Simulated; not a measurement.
Mg3Si2H4O9 — 17O NMR of the central transition

Cell: a computed structure from the Materials Project (it need not be an observed phase), atoms as given.

Space group P31m (No. 157); a = 5.3714, c = 7.3776 Å, γ = 120.00°.

```csv
site,Wyckoff,site symmetry,x,y,z
Mg,3c,..m,0.3314,0.0000,0.4588
Si,2b,3..,0.3333,0.6667,0.0772
H6,1a,3.m,0.0000,0.0000,0.1770
H7,3c,..m,0.3495,0.3495,0.7228
O10,1a,3.m,0.0000,0.0000,0.3081
O11,2b,3..,0.3333,0.6667,0.2954
O13,3c,..m,0.5114,0.0000,0.9941
O16,3c,..m,0.6646,0.0000,0.5915
```

One atom of each set is listed.

Level of theory: DFT, PBE, plane waves and PAW, scalar-relativistic, 420 eV cutoff, Γ-centred 5×5×3 k-points, Fermi–Dirac smearing 0.02 eV.

17O has I = 5/2 and Q = -25.58 mb (Pyykkö 2018); at 18.8 T its Larmor frequency is ν₀ = 108.6 MHz. Only the quadrupole interaction is simulated: positions count from each site's isotropic chemical shift, and J coupling is left out, as are shift anisotropy and dipolar coupling, which fast spinning averages.

**Question.** Give C_Q, η, the quadrupolar product P_Q = |C_Q|(1 + η²/3)^½, the second-order isotropic shift and the breadth of the pattern (fast magic-angle spinning) for each O site.

**Answer.** 

```
site                     first shell  C_Q (MHz)     η  P_Q (MHz)  δ_QIS (ppm)  breadth (kHz)
 O10   1 H at 0.97 Å, 3 Mg at 2.10 Å      -8.57  0.00       8.57        -37.4           8.70
 O11  1 Si at 1.61 Å, 3 Mg at 2.16 Å      -3.34  0.00       3.34        -5.67           1.32
 O13      2 Si at 1.67 Å, angle 137°      -5.98  0.26       6.04        -18.6           4.60
 O16   1 H at 0.97 Å, 3 Mg at 2.04 Å      -7.92  0.00       7.92        -31.9           7.43
```

δ_QIS = −(ν_Q²/30ν₀²)[I(I+1) − 3/4](1 + η²/3) × 10⁶ ppm with ν_Q = 3|C_Q|/[2I(2I−1)]; it falls as 1/B₀² in ppm, and the breadth as 1/B₀ in kHz.

An axis of threefold or higher order runs through O10 and O11, so V_zz lies along it and η is zero. At O13 V_zz runs parallel to the line that joins its two neighbours (within 1°). At O16 V_zz points along its shortest bond, to H (within 1°).

Timing: the run behind this (18 atoms in its input) took 22 s (wall time) on one thread of Arm Neoverse V1. The command was `dft run input.yaml --threads 1 --pin off --max-ram 2560MiB --backend cpu --events-out ev --progress --plain --runs-dir out`. The host was shared, so the time is rough. The program was a development build.
